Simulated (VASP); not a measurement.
Crystal: CaHBr.

```xyz
6
Lattice="3.8580 0.0000 0.0000 0.0000 3.8580 0.0000 0.0000 0.0000 7.9110" Properties=species:S:1:pos:R:3 pbc="T T T"
Br    1.9290    0.0000    2.6106
Br    0.0000    1.9290    5.3004
Ca    1.9290    0.0000    6.8035
Ca    0.0000    1.9290    1.1075
H     1.9290    1.9290    0.0000
H     0.0000    0.0000    0.0000
```

* Program: VASP 6.6.1
* Task: single point
* Functional: PBEsol
* Potentials or basis: VASP PAW PBE potentials, release 64 (Br, Ca_sv, H)
* Cutoff: 520 eV
* k mesh: 7 × 7 × 4
* Occupations: fermi-dirac, width 0.05 eV
* Spin: no spin polarisation

On this cell: pressure -0.6 GPa; largest force 1.151 eV/Å; band gap on the k mesh 3.67 eV, indirect (least direct gap 3.93 eV).

The same run follows on a disturbed copy (atoms moved at random, drawn with an rms of 0.05 Å):

```
Br Ca H
1.0
     3.85800    0.00000    0.00000
     0.00000    3.85800    0.00000
     0.00000    0.00000    7.91100
Br Ca H
2 2 2
Direct
  0.49483 0.00011 0.33509
  0.00419 0.50456 0.66791
  0.49510 0.00638 0.86475
  0.99541 0.50970 0.14130
  0.50189 0.49865 0.00439
  0.98514 0.99797 0.99748
```

**Question.** What does the disturbed cell give?

**Answer.** The energy moves by +14.3 meV/atom; pressure -0.7 GPa; largest force 1.381 eV/Å; band gap on the k mesh 3.60 eV, indirect (least direct gap 3.86 eV).

Forces on the atoms (eV/Å):
```
Br   0.002  0.025 -0.746
Br  -0.035 -0.008  0.756
Ca  -0.081 -0.085 -1.376
Ca   0.044 -0.163  1.260
H   -0.101  0.101 -0.038
H    0.171  0.130  0.144
```

Stress tensor (GPa, compression positive):
```
-0.43  0.00  0.20
 0.00 -0.69 -0.05
 0.20 -0.05 -0.84
```

Caveats: the PAW data sets were made with another functional, which shifts forces and pressure a little; an odd mesh through Γ misses points on the zone boundary, where band edges often lie.

Of two timed runs behind this (PBEsol single point; inputs of 6 atoms), the shorter needed 52 s of wall time and the longer 2.9 min, on 2 MPI ranks of Intel Xeon Platinum 8488C (Sapphire Rapids). Launch command: `mpirun -np 2 vasp_std > vasp.out`. The hosts were shared, so the times are rough.
